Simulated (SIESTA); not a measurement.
Runs of SIESTA 5.4.2 on NiO2. Symmetry: C2/m, No. 12, monoclinic system. Conventional cell: a = 4.875 Å, b = 2.814 Å, c = 4.802 Å, α = 90.00°, β = 109.55°, γ = 90.00°. Ni (site symmetry 2/m) has 6 O at 1.92 to 1.95 Å as nearest neighbours. O (site symmetry m) is surrounded by 3 Ni at 1.92 to 1.95 Å. 

```csv
task,level,potentials or basis,cell,k mesh,gap on the mesh (eV),pressure (GPa),moment (μB),largest force (eV/Å)
band structure,LDA,"PseudoDojo 0.4 standard (LDA files), DZP (energy shift 0.003 Ry; two zetas on semicore shells)",as given,11 × 11 × 6,(a),-22.3,0.00,2.08
single point,PBEsol,"PseudoDojo 0.4 standard (PBEsol files), DZP (energy shift 0.003 Ry; two zetas on semicore shells)",as given,11 × 11 × 6,0.60,-16.2,0.00,1.77
band structure,PBEsol,"PseudoDojo 0.4 standard (PBEsol files), DZP (energy shift 0.003 Ry; two zetas on semicore shells)",as given,11 × 11 × 6,0.60,-16.2,0.00,1.77
single point,PBEsol,"PseudoDojo 0.4 standard (PBEsol files), DZP (energy shift 0.003 Ry; two zetas on semicore shells)","atoms moved at random, drawn with an rms of 0.05 Å",11 × 11 × 6,0.53,-19.4,0.00,2.38
```

Alike in all rows: spin collinear, ferromagnetic start; smearing fermi-dirac 0.05 eV; grid cutoff 800 Ry; energy shift 0.003 Ry.

**Question.** Fill in the values left out.

**Answer.** (a) 0.55.

Caveats: short orbitals over semicore shells can move pressures by several GPa; the basis of atomic orbitals isn't converged, which shifts pressures, moduli and gaps; forces of over 1 eV/Å show positions far from the minimum, so gaps and moduli don't describe the material at rest (some runs); so large a pressure means that the cell lies far from this level's equilibrium, or that cutoff or potentials fall short (some runs); an odd mesh through Γ misses points on the zone boundary, where band edges often lie (some runs).

Wall time of the runs with 3 atoms in the input: LDA band structure, 80 s on one thread of Arm Neoverse V2; PBEsol band structure, 96 s on one thread of Arm Neoverse V1; PBEsol single point (2 runs), 97 s to 1.7 min each on one thread of Arm Neoverse V1. Launch command: `siesta NiO2.fdf > NiO2.out 2>&1`. The times give a sense of scale, and aren't a controlled comparison. The hosts were shared, so the times are rough.
